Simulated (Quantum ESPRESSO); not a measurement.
# DyN under changes of volume

One of the cells (14.751 Å³/atom); the others are scaled copies at fixed shape and fractional positions:

```
Dy N
1.0
     0.00000    2.45250    2.45250
     2.45250    0.00000    2.45250
     2.45250    2.45250    0.00000
Dy N
1 1
Direct
  0.00000 0.00000 0.00000
  0.50000 0.50000 0.50000
```

| Item | Value |
| --- | --- |
| Program | Quantum ESPRESSO 7.5 |
| Functional | rev-vdW-DF2 |
| Potentials or basis | SSSP 1.3 efficiency PBE |
| Cutoff | 816 eV |
| Density cutoff | 6531 eV |
| k mesh | 6 × 6 × 6 |
| Occupations | fermi-dirac, width 0.05 eV |
| Spin | collinear spin, ferromagnetic start |
| Starting moments | [5.0, 0.0] μB |

| volume (Å³/atom) | energy over the lowest point (meV/atom) | pressure (GPa) | moment (μB per cell) |
| --- | --- | --- | --- |
| 13.866 | ? | ? | ? |
| 14.161 | 0.00 | -0.4 | 5.04 |
| 14.456 | 4.02 | -3.5 | 5.03 |
| 14.751 | 13.44 | -6.2 | 5.03 |
| 15.046 | 27.71 | -8.6 | 5.03 |
| 15.341 | 46.29 | -10.8 | 5.03 |
| 15.636 | 68.57 | -12.8 | 5.03 |

Problem. What does the run at 13.866 Å³/atom give?

Solution. Energy over the lowest point 1.92 meV/atom; pressure 3.0 GPa; moment 5.05 μB per cell.

Worked out: A Birch-Murnaghan fit of order 3 (a polynomial in V^(-2/3)) to the other rows has its minimum at 14.11 Å³/atom, just outside them, with B0 = V·E''(V) = 163 GPa and B' = 4.9. It gives 2.18 meV/atom at 13.866 Å³/atom, against the run's 1.92, and -dE/dV = 3.0 GPa, against 3.0. A straight line through the other rows of the moment, of slope -0.00484 μB per Å³/atom, extrapolates to 5.04 μB, against the run's 5.05.

Energies are extrapolated to zero smearing.

Caveats: all runs use coarse meshes; the potentials were made for another functional, which shifts forces and pressure; the magnetic or orbital state may not be the lowest; without U or exact exchange the f levels are misplaced, which can shift volumes.

Timing: 7 timed runs behind this (rev-vdW-DF2 single point; inputs of 2 atoms) took 1.8 to 2.1 min of wall time each (median 1.9 min), on one thread of Intel Xeon 6975P-C (Granite Rapids). Launch command: `OMP_NUM_THREADS=1 pw.x -in pw.in > pw.out`. The hosts were shared, so the times are rough.
